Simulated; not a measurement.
# Notes on RbAuO

```
CELL_PARAMETERS angstrom
0.00000 0.00000 5.86341
5.00617 -5.00617 2.93171
5.00617 5.00617 -2.93171
ATOMIC_POSITIONS crystal
Au 0.14820 0.00000 0.29640
Au 0.14820 0.70360 0.00000
Au 0.85180 0.00000 0.70360
Au 0.85180 0.29640 0.00000
Rb 0.50000 0.68200 0.68200
Rb 0.18200 0.31800 0.68200
Rb 0.50000 0.31800 0.31800
Rb 0.81800 0.68200 0.31800
O 0.00000 0.37800 0.37800
O 0.37800 0.62200 0.37800
O 0.00000 0.62200 0.62200
O 0.62200 0.37800 0.62200
```

Method: PBE, no spin polarisation; PAW, plane waves to 420 eV, 7×7×7 Γ-centred mesh, fermi-dirac occupations (width 0.1 eV), atoms fixed.

Question: Metal or insulator?

Answer: It is a metal, with about 5.8 states/eV a cell as the mean within 0.25 eV of the Fermi level, mostly O p (66 %) and Au d (15 %).

Question: Where is the largest force?

Answer: The largest is on O9 (and as large on other atoms): 5.11 eV/Å, components (-5.11, 0.00, 0.00). It makes 124° with the line to a nearest neighbour, Rb6 at 2.19 Å.

Question: What is the formation energy?

Answer: 0.28 eV an atom against the elements' usual phases (free molecules for gases, crystals otherwise, with no correction for O₂ or N₂), so at this geometry it isn't bound against them. Relaxing would lower it.

Question: How is the charge shared?

Answer: Bader charges in e: Rb +0.78, Au +0.04, O -0.82. In the mean Rb gives up most and O takes most.

Origin: a database entry at a rescaled volume. Caveats: many states at the Fermi level without spin polarisation, so a magnetic state may lie lower; forces this large suggest misplaced atoms in the database entry; atoms or cell far from equilibrium.

Cost: the run behind this (12 atoms in its input) took 1.7 min of wall time on one thread (processor not recorded). The program was a development build.
